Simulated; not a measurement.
Co3Mo:

```
Mo Co
1.0
     3.56267    0.00000    0.00000
     0.00000    3.56267    0.00000
     0.00000    0.00000    3.56267
Mo Co
1 3
Cartesian
  0.0000 0.0000 0.0000
  0.0000 1.7813 1.7813
  1.7813 0.0000 1.7813
  1.7813 1.7813 0.0000
```

The cell comes from a database or a generator and needn't be the stable form of this composition.

Base run:

```yaml
Program: an electronic-structure code
Functional: PBEsol
Potentials_or_basis: built-in PAW
Cutoff: "420 eV (not typed: the program's choice for these potentials)"
k_mesh: 8 × 8 × 8
Occupations: fermi-dirac, width 0.05 eV
Spin: no spin polarisation
```

Its results: band gap on the k mesh none (metal or under the smearing width); pressure -5.0 GPa.

**Question.** The run is repeated on the same cell with these changes: spin from no spin polarisation to collinear spin, ferromagnetic start. What comes out?

**Answer.** Band gap on the k mesh none (metal or under the smearing width); pressure -4.8 GPa; net moment 0.50 μB per cell; site moments Mo -0.08; Co +0.21 μB.

Caveats: the PAW data sets come from PBE, with cores solved anew for the run's functional, which leaves a small shift of forces and pressure; the starting moments weren't kept (some runs).

Timing: of two timed runs behind this (PBEsol single point; inputs of 4 atoms), the shorter needed 2 s of wall time and the longer 16 s, on 2 threads of Arm Neoverse V2. Launch command: `dft run input.yaml --threads 2 --pin off --max-ram 5632MiB --backend cpu --events-out ev --progress --plain --runs-dir out`. The hosts were shared, so the times are rough. The program was a development build.
